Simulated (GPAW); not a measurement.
Runs of GPAW 26.7.0 on AlRh. Symmetry: Pm-3m, No. 221, cubic system. The conventional cell has a = 2.977 Å, b = 2.977 Å, c = 2.977 Å, α = 90.00°, β = 90.00°, γ = 90.00°. Rh (site symmetry m-3m) is surrounded by 8 Al at 2.58 Å. Al (site symmetry m-3m) has 8 Rh at 2.58 Å as nearest neighbours. The cell comes from a database or a generator and needn't be the stable form of this composition.

```tsv
level	gap on the mesh (eV)	pressure (GPa)	relaxed volume (Å³/atom)
PBEsol	none	0.0	(a)
PBEsol+D3(BJ)	none	0.1	12.85
PBEsol+D4	none	0.0	12.99
PBEsol+D3(BJ)+ATM	none	0.1	(b)
PBEsol+D3	none	0.1	12.91
```

Alike in all rows: task relaxation of cell and atoms; potentials or basis PAW data sets generated in the run's folder for this functional, pw; no spin polarisation; cell relaxed; k mesh 9 × 9 × 9; cutoff (eV) 600; smearing fermi-dirac 0.05 eV.

Question: Estimate the missing entries.

Answer: (a) 13.24; (b) 12.94.

Caveats: the real-space grid changes only in steps as the cell moves; pairwise dispersion overbinds metals, which lowers pressure and volume (some runs).

A k mesh can miss the band edges, and the runs leave out spin-orbit coupling on Rh.

A gap of «none» marks a metal or a gap under the smearing width.

Time and hardware: 5 timed runs behind this (inputs of 2 atoms) took 38 to 45 s of wall time each (median 41 s), on one thread of Arm Neoverse V1. Of these: PBEsol cell relaxation, 38 s; PBEsol+D3 cell relaxation, 41 s; PBEsol+D3(BJ) cell relaxation, 41 s; PBEsol+D4 cell relaxation, 45 s. Each time covers all that its run computed. The hosts were shared with other jobs.
